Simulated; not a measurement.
Lattice vibrations of TiRh at Γ

All numbers below come from an electronic-structure code, DFT PBE, scalar-relativistic, plane waves, PAW. Cutoff 420 eV, 20×20×16 k-points (Γ-centred), Fermi-Dirac smearing of 0.15 eV. No spin polarisation. Phonons by linear response, acoustic sum rule imposed.

Equilibrium structure at this level:
```yaml
crystal:
  lattice:
    - [2.97515, 0.00000, 0.00000]
    - [0.00000, 2.97515, 0.00000]
    - [0.00000, 0.00000, 3.39466]
  atoms:
    - { symbol: Ti, position: [0.50000, 0.50000, 0.50000] }
    - { symbol: Rh, position: [0.00000, 0.00000, 0.00000] }
```

It was relaxed at this level from a cell as deposited in COD. In a metal, frequencies depend on the k mesh and the smearing, soft modes most.

Q: Is this structure stable against zone-centre distortions?

A: Yes, at Γ: no optical mode is imaginary. Strains and other wave vectors aren't tested by this run.

Q: List the optical modes at Γ (i marks imaginary ones).

A:
```json
{"frequency (cm⁻¹)": "173", "degeneracy": "2"}
{"frequency (cm⁻¹)": "187", "degeneracy": "1"}
```

Cost: a run of the PBE phonon calculation behind this took 7.3 min (wall time) on one thread of Arm Neoverse V1, with a peak memory of 1.7 GiB. The host was shared, so the time is rough. The program was a development build.
